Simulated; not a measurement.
A run of the program is set up as follows.

input.yaml

```yaml
crystal:
  lattice:
    - [4.51, 0.0, 0.0]
    - [0.0, 2.813, 0.0]
    - [0.0, 0.0, 4.808]
  atoms:
    - { symbol: Rh, position: [0.75, 0.5, 0.328] }
    - { symbol: Rh, position: [0.25, 0.5, 0.672] }
    - { symbol: Nb, position: [0.75, 0.0, 0.818] }
    - { symbol: Nb, position: [0.25, 0.0, 0.182] }
hamiltonian:
  xc: pbesol
  pseudopotentials: { kind: paw_fr }
magnetization:
  noncollinear: true
  spin_orbit: true
kpoints:
  mp_grid: { grid: [6, 9, 6] }
  band_path:
    path:
      - [[0.0, 0.0, 0.0], [0.0, -0.5, 0.0], [-0.5, -0.5, 0.0], [-0.5, 0.0, 0.0], [0.0, 0.0, 0.0], [0.0, 0.0, -0.5], [0.0, -0.5, -0.5], [-0.5, -0.5, -0.5], [-0.5, 0.0, -0.5], [0.0, 0.0, -0.5]]
      - [[-0.5, 0.0, 0.0], [-0.5, 0.0, -0.5]]
      - [[0.0, -0.5, -0.5], [0.0, -0.5, 0.0]]
      - [[-0.5, -0.5, 0.0], [-0.5, -0.5, -0.5]]
    npoints: 14
scf:
  occupations: { method: fermi_dirac, width: 0.05 }
  n_extra_bands: 10
output:
  forces: true
  stress: true
  eigenvalues: true
  fatbands: false
  write_density: true
  write_potential: true
  elf: true
  volumetric_format: npy
```

Potentials or basis: built-in PAW.

Launch:

```sh
$ dft run input.yaml --threads 2 --pin off --max-ram 5632MiB --backend cpu --events-out ev --progress --plain --runs-dir out
```

Task: Predict the pressure.

Result: 1.7 GPa.

Task: Predict the band gap on the k mesh.

Result: None (metal or under the smearing width).

Levels at the corners of the path, in eV from the Fermi level:
```csv
point,band 58,band 59,band 60,band 61,band 62,band 63
Γ,-0.59,-0.13,-0.13,-0.12,-0.12,0.29
X,-0.61,-0.58,-0.58,-0.22,-0.22,0.72
S,-0.81,-0.81,-0.81,0.63,0.63,0.63
Y,-1.08,-1.08,-1.08,1.08,1.08,1.08
Γ,-0.59,-0.13,-0.13,-0.12,-0.12,0.29
Z,-1.11,-1.02,-1.02,-0.61,-0.61,-0.32
U,-0.17,0.05,0.05,1.30,1.30,1.41
R,1.03,1.03,1.03,1.84,1.84,1.84
T,-1.03,-1.03,-1.03,-0.90,-0.90,-0.90
Z,-1.11,-1.02,-1.02,-0.61,-0.61,-0.32
Y,-1.08,-1.08,-1.08,1.08,1.08,1.08
T,-1.03,-1.03,-1.03,-0.90,-0.90,-0.90
U,-0.17,0.05,0.05,1.30,1.30,1.41
X,-0.61,-0.58,-0.58,-0.22,-0.22,0.72
S,-0.81,-0.81,-0.81,0.63,0.63,0.63
R,1.03,1.03,1.03,1.84,1.84,1.84
```

Caveat: the PAW data sets come from PBE, with cores solved anew for the run's functional, which leaves a small shift of forces and pressure.

Cost: a run of the PBEsol band structure with spin-orbit coupling behind this (4 atoms in its input) took 1.7 min of wall time on 2 threads of Arm Neoverse V2, with a peak memory of 1.1 GiB. The host was shared, and the program was a development build.
